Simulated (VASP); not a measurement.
Crystal: ZrB.

```
CELL_PARAMETERS angstrom
0.00000 2.32500 2.32500
2.32500 0.00000 2.32500
2.32500 2.32500 0.00000
ATOMIC_POSITIONS crystal
Zr 0.00000 0.00000 0.00000
B 0.50000 0.50000 0.50000
```

```yaml
Program: VASP 6.6.1
Task: single point
Functional: PBEsol
Potentials_or_basis: VASP PAW PBE potentials, release 64 (Zr_sv, B)
Cutoff: 520 eV
k_mesh: 10 × 10 × 10
Occupations: fermi-dirac, width 0.05 eV
Spin: no spin polarisation
```

On this cell: pressure 29.5 GPa; largest force zero by symmetry; band gap on the k mesh none (metal or under the smearing width).

The same run follows on a disturbed copy (atoms moved at random, drawn with an rms of 0.05 Å):

```
Zr B
1.0
     0.00000    2.32500    2.32500
     2.32500    0.00000    2.32500
     2.32500    2.32500    0.00000
Zr B
1 1
Direct
  0.99841 0.00989 0.00417
  0.50243 0.49132 0.51522
```

Problem. What does the disturbed cell give?

Solution. The energy (extrapolated to zero smearing) moves by +6.4 meV/atom; pressure 29.6 GPa; largest force 0.506 eV/Å; band gap on the k mesh none (metal or under the smearing width).

Forces in eV/Å, atoms in the order of the input:
```
Zr  -0.170  0.343 -0.331
B    0.170 -0.343  0.331
```

Stress tensor (GPa, compression positive):
```
29.48  0.07 -0.07
 0.07 29.73  0.13
-0.07  0.13 29.71
```

Caveats: the PAW data sets were made with another functional, which shifts forces and pressure a little; the pressure on the cell as given is tens of GPa (some runs).

Cost: of two timed runs behind this (PBEsol single point; inputs of 2 atoms), the shorter took 20 s of wall time and the longer 3.2 min, on one MPI rank of AMD EPYC 7R43 (Zen 3). Launch command: `mpirun -np 1 vasp_std > vasp.out`. The hosts were shared with other jobs.
